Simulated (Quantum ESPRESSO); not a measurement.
# Nb (Im-3m) in Quantum ESPRESSO: a series of runs, part 2 of 2

Quantum ESPRESSO 7.5.

## Step 4: Band structure, PBE

pw.in reads:

```
&CONTROL
  calculation = 'scf'
  prefix = 'pwscf'
  outdir = './tmp'
  pseudo_dir = './pseudo'
  tprnfor = .true.
  tstress = .true.
  disk_io = 'low'
/
&SYSTEM
  ibrav = 0
  nat = 1
  ntyp = 1
  ecutwfc = 70
  nbnd = 12
  occupations = 'smearing'
  smearing = 'fd'
  degauss = 0.00367493
/
&ELECTRONS
  conv_thr = 2d-10
  electron_maxstep = 120
  mixing_beta = 0.5
/
ATOMIC_SPECIES
Nb    92.9064 Nb_ONCV_PBE-1.2.upf
CELL_PARAMETERS bohr
  -3.1444097851    3.1444097851    3.1444097851
   3.1444097851   -3.1444097851    3.1444097851
   3.1444097851    3.1444097851   -3.1444097851
ATOMIC_POSITIONS bohr
Nb     0.0000000000    0.0000000000    0.0000000000
K_POINTS automatic
11 11 11 0 0 0
```

bands.in reads:

```
&CONTROL
  calculation = 'bands'
  prefix = 'pwscf'
  outdir = './tmp'
  pseudo_dir = './pseudo'
  disk_io = 'low'
  verbosity = 'high'
/
&SYSTEM
  ibrav = 0
  nat = 1
  ntyp = 1
  ecutwfc = 70
  nbnd = 12
  occupations = 'smearing'
  smearing = 'fd'
  degauss = 0.00367493
/
&ELECTRONS
  conv_thr = 1d-08
  electron_maxstep = 120
  mixing_beta = 0.5
  diago_full_acc = .true.
  startingwfc = 'random'
/
ATOMIC_SPECIES
Nb    92.9064 Nb_ONCV_PBE-1.2.upf
CELL_PARAMETERS bohr
  -3.1444097851    3.1444097851    3.1444097851
   3.1444097851   -3.1444097851    3.1444097851
   3.1444097851    3.1444097851   -3.1444097851
ATOMIC_POSITIONS bohr
Nb     0.0000000000    0.0000000000    0.0000000000
K_POINTS crystal
60
 0.0000000000  0.0000000000  0.0000000000 1
 0.0416666667 -0.0416666667  0.0416666667 1
 0.0833333333 -0.0833333333  0.0833333333 1
 0.1250000000 -0.1250000000  0.1250000000 1
 0.1666666667 -0.1666666667  0.1666666667 1
 0.2083333333 -0.2083333333  0.2083333333 1
 0.2500000000 -0.2500000000  0.2500000000 1
 0.2916666667 -0.2916666667  0.2916666667 1
 0.3333333333 -0.3333333333  0.3333333333 1
 0.3750000000 -0.3750000000  0.3750000000 1
 0.4166666667 -0.4166666667  0.4166666667 1
 0.4583333333 -0.4583333333  0.4583333333 1
 0.5000000000 -0.5000000000  0.5000000000 1
 0.4375000000 -0.4375000000  0.5000000000 1
 0.3750000000 -0.3750000000  0.5000000000 1
 0.3125000000 -0.3125000000  0.5000000000 1
 0.2500000000 -0.2500000000  0.5000000000 1
 0.1875000000 -0.1875000000  0.5000000000 1
 0.1250000000 -0.1250000000  0.5000000000 1
 0.0625000000 -0.0625000000  0.5000000000 1
 0.0000000000  0.0000000000  0.5000000000 1
 0.0000000000  0.0000000000  0.4444444444 1
 0.0000000000  0.0000000000  0.3888888889 1
 0.0000000000  0.0000000000  0.3333333333 1
 0.0000000000  0.0000000000  0.2777777778 1
 0.0000000000  0.0000000000  0.2222222222 1
 0.0000000000  0.0000000000  0.1666666667 1
 0.0000000000  0.0000000000  0.1111111111 1
 0.0000000000  0.0000000000  0.0555555556 1
 0.0000000000  0.0000000000  0.0000000000 1
 0.0227272727  0.0227272727  0.0227272727 1
 0.0454545455  0.0454545455  0.0454545455 1
 0.0681818182  0.0681818182  0.0681818182 1
 0.0909090909  0.0909090909  0.0909090909 1
 0.1136363636  0.1136363636  0.1136363636 1
 0.1363636364  0.1363636364  0.1363636364 1
 0.1590909091  0.1590909091  0.1590909091 1
 0.1818181818  0.1818181818  0.1818181818 1
 0.2045454545  0.2045454545  0.2045454545 1
 0.2272727273  0.2272727273  0.2272727273 1
 0.2500000000  0.2500000000  0.2500000000 1
 0.2708333333  0.1875000000  0.2708333333 1
 0.2916666667  0.1250000000  0.2916666667 1
 0.3125000000  0.0625000000  0.3125000000 1
 0.3333333333  0.0000000000  0.3333333333 1
 0.3541666667 -0.0625000000  0.3541666667 1
 0.3750000000 -0.1250000000  0.3750000000 1
 0.3958333333 -0.1875000000  0.3958333333 1
 0.4166666667 -0.2500000000  0.4166666667 1
 0.4375000000 -0.3125000000  0.4375000000 1
 0.4583333333 -0.3750000000  0.4583333333 1
 0.4791666667 -0.4375000000  0.4791666667 1
 0.5000000000 -0.5000000000  0.5000000000 1
 0.2500000000  0.2500000000  0.2500000000 1
 0.2083333333  0.2083333333  0.2916666667 1
 0.1666666667  0.1666666667  0.3333333333 1
 0.1250000000  0.1250000000  0.3750000000 1
 0.0833333333  0.0833333333  0.4166666667 1
 0.0416666667  0.0416666667  0.4583333333 1
 0.0000000000  0.0000000000  0.5000000000 1
```

Potentials or basis: SG15 PBE 1.2.

On the command line:

```bash
$ OMP_NUM_THREADS=1 pw.x -in pw.in > pw.out
$ OMP_NUM_THREADS=1 pw.x -in bands.in > bands.out
```

pw.out:

```text
This program is part of the open-source Quantum ESPRESSO suite
     for quantum simulation of materials; please cite
         "P. Giannozzi et al., J. Phys.:Condens. Matter 21 395502 (2009);
         "P. Giannozzi et al., J. Phys.:Condens. Matter 29 465901 (2017);
         "P. Giannozzi et al., J. Chem. Phys. 152 154105 (2020);
     in publications or presentations arising from this work. More details at

     Message from routine setup:
     using ibrav=0 with symmetry is DISCOURAGED, use correct ibrav instead

     G-vector sticks info
     --------------------
     sticks:   dense  smooth     PW     G-vecs:    dense   smooth      PW
     Sum         623     623    201                 9909     9909    1745

     Using Slab Decomposition

     bravais-lattice index     =            0
     lattice parameter (alat)  =       5.4463  a.u.
     unit-cell volume          =     124.3591 (a.u.)^3
     number of atoms/cell      =            1
     number of atomic types    =            1
     number of electrons       =        13.00
     number of Kohn-Sham states=           12
     kinetic-energy cutoff     =      70.0000  Ry
     charge density cutoff     =     280.0000  Ry
     scf convergence threshold =      2.0E-10
     mixing beta               =       0.5000
     number of iterations used =            8  plain     mixing
     Exchange-correlation= PBE
                           (   1   4   3   4   0   0   0)

     celldm(1)=   5.446278  celldm(2)=   0.000000  celldm(3)=   0.000000
     celldm(4)=   0.000000  celldm(5)=   0.000000  celldm(6)=   0.000000

     crystal axes: (cart. coord. in units of alat)
               a(1) = (  -0.577350   0.577350   0.577350 )
               a(2) = (   0.577350  -0.577350   0.577350 )
               a(3) = (   0.577350   0.577350  -0.577350 )

     reciprocal axes: (cart. coord. in units 2 pi/alat)
               b(1) = ( -0.000000  0.866025  0.866025 )
               b(2) = (  0.866025 -0.000000  0.866025 )
               b(3) = (  0.866025  0.866025  0.000000 )

     PseudoPot. # 1 for Nb read from file:
     Nb_ONCV_PBE-1.2.upf
     Pseudo is Norm-conserving, Zval = 13.0
     Generated using ONCVPSP code by D. R. Hamann
     Using radial grid of  602 points,  6 beta functions with:
                l(1) =   0
                l(2) =   0
                l(3) =   1
                l(4) =   1
                l(5) =   2
                l(6) =   2

     atomic species   valence    mass     pseudopotential
     Nb               13.00    92.90640     Nb( 1.00)

     48 Sym. Ops., with inversion, found

   Cartesian axes

     site n.     atom                  positions (alat units)
         1        Nb     tau(   1) = (   0.0000000   0.0000000   0.0000000  )

     number of k points=    56  Fermi-Dirac smearing, width (Ry)=  0.0037
                       cart. coord. in units 2pi/alat
        k(    1) = (   0.0000000   0.0000000   0.0000000), wk =   0.0015026
        k(    2) = (   0.0787296   0.0787296   0.0000000), wk =   0.0180316
        k(    3) = (   0.1574592   0.1574592   0.0000000), wk =   0.0180316
        k(    4) = (   0.2361887   0.2361887   0.0000000), wk =   0.0180316
        k(    5) = (   0.3149183   0.3149183   0.0000000), wk =   0.0180316
        k(    6) = (   0.3936479   0.3936479   0.0000000), wk =   0.0180316
[... 48 lines left out ...]
        k(   55) = (  -0.7872958  -0.0787296  -0.0787296), wk =   0.0120210
        k(   56) = (  -0.0000000  -0.0000000   0.7872958), wk =   0.0090158

     Dense  grid:     9909 G-vectors     FFT dimensions: (  30,  30,  30)

     Initial potential from superposition of free atoms

     starting charge      12.8845, renormalised to      13.0000
     Starting wfcs are random

     Self-consistent Calculation

     iteration #  1     ecut=    70.00 Ry     beta= 0.50
     Davidson diagonalization with overlap
     ethr =  1.00E-02,  avg # of iterations =  8.2

     Threshold (ethr) on eigenvalues was too large:
     Diagonalizing with lowered threshold

     Davidson diagonalization with overlap
     ethr =  3.98E-04,  avg # of iterations =  1.7

     total energy              =    -114.13025259 Ry
     estimated scf accuracy    <       0.04864056 Ry

     iteration #  2     ecut=    70.00 Ry     beta= 0.50
     Davidson diagonalization with overlap
     ethr =  3.74E-04,  avg # of iterations =  2.1
[... 36 lines left out ...]
     total energy              =    -114.13857721 Ry
     estimated scf accuracy    <          8.9E-10 Ry

     iteration #  8     ecut=    70.00 Ry     beta= 0.50
     Davidson diagonalization with overlap
     ethr =  6.83E-12,  avg # of iterations =  2.0

     End of self-consistent calculation

          k = 0.0000 0.0000 0.0000 (  1253 PWs)   bands (ev):

   -36.9039 -12.2570 -12.2570 -12.2570  11.6214  17.8584  17.8584  17.8584
    20.6907  20.6907  31.8031  31.8031

          k = 0.0787 0.0787 0.0000 (  1230 PWs)   bands (ev):

   -36.8863 -12.3643 -12.2898 -12.2577  11.9487  17.6610  17.8042  18.1750
    20.4142  20.6948  32.0524  32.3711
[... 263 lines left out ...]
   -36.5401 -13.1375 -13.1375 -12.9972  14.2366  14.2366  20.7590  22.4146
    22.4146  27.0833  27.0833  27.4875

          k =-0.0000-0.0000 0.7873 (  1248 PWs)   bands (ev):

   -36.5281 -13.1252 -13.1057 -13.1057  13.9858  14.0360  22.3527  22.3527
    22.7826  25.9701  27.1775  27.1775

     the Fermi energy is    17.4584 ev

!    total energy              =    -114.13857721 Ry
     estimated scf accuracy    <          1.9E-11 Ry
     smearing contrib. (-TS)   =      -0.00107933 Ry
     internal energy E=F+TS    =    -114.13749788 Ry

     The total energy is F=E-TS. E is the sum of the following terms:
     one-electron contribution =     -17.83723331 Ry
     hartree contribution      =      15.24507071 Ry
     xc contribution           =     -13.74789553 Ry
     ewald contribution        =     -97.79743974 Ry

     convergence has been achieved in   8 iterations

     Forces acting on atoms (cartesian axes, Ry/au):

     atom    1 type  1   force =     0.00000000    0.00000000    0.00000000

     Total force =     0.000000     Total SCF correction =     0.000000

     Computing stress (Cartesian axis) and pressure

          total   stress  (Ry/bohr**3)                   (kbar)     P=      -22.29
  -0.00015155   0.00000000   0.00000000          -22.29        0.00        0.00
   0.00000000  -0.00015155   0.00000000            0.00      -22.29        0.00
   0.00000000   0.00000000  -0.00015155            0.00        0.00      -22.29

=------------------------------------------------------------------------------=
   JOB DONE.
=------------------------------------------------------------------------------=
```

What came out:

| Quantity | Value |
| --- | --- |
| Free energy | -1552.9345 eV |
| Pressure | -2.2 GPa |
| Band gap on the k mesh | none (metal or under the smearing width) |

Levels at the corners of the path, in eV from the Fermi level:
```tsv
point	band 4	band 5	band 6	band 7	band 8	band 9
Γ	-29.72	-5.84	0.40	0.40	0.40	3.23
H	-30.58	-3.56	-3.56	5.48	5.48	5.48
N	-29.73	-3.59	-1.56	2.22	3.25	3.91
Γ	-29.72	-5.84	0.40	0.40	0.40	3.23
P	-30.36	-1.05	-1.05	-1.05	4.04	4.04
H	-30.58	-3.56	-3.56	5.48	5.48	5.48
P	-30.36	-1.05	-1.05	-1.05	4.04	4.04
N	-29.73	-3.59	-1.56	2.22	3.25	3.91
```

## Step 5: The runs side by side

| level | form of the LDA correlation | gap on the mesh (eV) | pressure (GPa) |
| --- | --- | --- | --- |
| LDA | PZ81 | none | -10.9 |
| PBEsol | - | none | -7.6 |
| PBE | - | none | -2.2 |

Alike in all rows: task band structure; potentials or basis SG15 PBE 1.2; no spin polarisation; cell as given; k mesh 11 × 11 × 11; cutoff (eV) 952; smearing fermi-dirac 0.05 eV.

Every run on the cell as given and a fine mesh finds a metal. The pressure there spans -10.9 GPa (LDA) to -2.2 GPa (PBE); a positive pressure means that this level wants a larger cell, a negative one a smaller.

Caveats: the potentials were made for another functional, which shifts forces and pressure (some runs).

Total energies depend on the potentials used, so only differences within one code and one set of settings carry meaning.
